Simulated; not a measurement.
CaCl2 (Hydrophilite):

```
CELL_PARAMETERS angstrom
6.24000 0.00000 0.00000
0.00000 6.43000 0.00000
0.00000 0.00000 4.20000
ATOMIC_POSITIONS crystal
Ca 0.50000 0.50000 0.50000
Ca 0.00000 0.00000 0.00000
Cl 0.22500 0.82500 0.50000
Cl 0.77500 0.17500 0.50000
Cl 0.72500 0.67500 0.00000
Cl 0.27500 0.32500 0.00000
```

- Program: an electronic-structure code
- Task: relaxation of cell and atoms
- Functional: PBEsol
- Potentials or basis: built-in PAW
- Cutoff: 420 eV (not typed: the program's choice for these potentials)
- k mesh: 5 × 4 × 6
- Occupations: fermi-dirac, width 0.05 eV
- Spin: no spin polarisation

At the start: volume 28.09 Å³/atom.

Q: Where does the relaxation end?

A: It ends after 6 steps and the volume is 27.35 Å³/atom (-2.6 %); space group Pnnm (No. 58, to 0.05 Å).

The path:
| step | energy change (eV) | largest force (eV/Å) | volume (Å³) |
| --- | --- | --- | --- |
| 1 | 0.0000 | 0.1966 | 168.52 |
| 2 | -0.0245 | 0.0332 | 163.94 |
| 3 | -0.0268 | 0.0091 | 164.58 |
| 4 | -0.0276 | 0.0029 | 164.37 |
| 5 | -0.0277 | 0.0017 | 164.10 |
| 6 | -0.0277 | 0.0017 | 164.10 |

Final structure:
```
Ca Cl
1.0
     6.19633    0.00000    0.00000
     0.00000    6.42133    0.00000
     0.00000    0.00000    4.12434
Ca Cl
2 4
Direct
  0.50000 0.50000 0.50000
  0.00000 0.00000 0.00000
  0.22738 0.83325 0.50000
  0.77262 0.16675 0.50000
  0.72738 0.66675 0.00000
  0.27262 0.33325 0.00000
```

Caveat: the plane-wave basis is chosen anew once the cell has moved, so the energies of steps on either side of that aren't comparable; the PAW data sets come from PBE, with cores solved anew for the run's functional, which leaves a small shift of forces and pressure.

Run time: the PBEsol cell relaxation behind this (6 atoms in its input) needed 1.8 min of wall time on 2 threads of Intel Xeon at 2.5 GHz (Skylake/Cascade Lake), with a peak memory of 0.52 GiB. Launch command: `dft run input.yaml --threads 2 --pin off --max-ram 5632MiB --backend cpu --events-out ev --progress --plain --runs-dir out`. The host was shared, and the program was a development build.
